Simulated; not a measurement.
**CuPd: the effect of functional**

Crystal: CuPd.

```
Pd Cu
1.0
     1.36355    0.78724    4.24690
    -1.36355    0.78724    4.24690
     0.00000   -1.57449    4.24690
Pd Cu
1 1
Cartesian
  0.0000 0.0000 6.3703
  0.0000 0.0000 0.0000
```

The cell comes from a database or a generator and needn't be the stable form of this composition.

The cell isn't the ideal one: volume scaled by 1.02.

Alike in all runs:

* Program: an electronic-structure code
* Task: single point
* Potentials or basis: all-electron LAPW, scalar-relativistic
* Cutoff: 282 eV (chosen from the basis error)
* Basis error allowed: 0.001 eV/atom
* k mesh: 11 × 11 × 11
* Occupations: fermi-dirac, width 0.05 eV
* Spin: no spin polarisation

```tsv
functional	pressure (GPa)
LDA	-12.7
PBEsol	-7.1
r2SCAN	?
```

Problem. What does the run with functional r2SCAN give?

Solution. Pressure -3.8 GPa.

Time and hardware: 3 timed runs behind this (inputs of 2 atoms) took 44 to 61 s of wall time each, on one thread of Intel Xeon at 2.7 GHz. The hosts were shared with other jobs. The program was a development build.
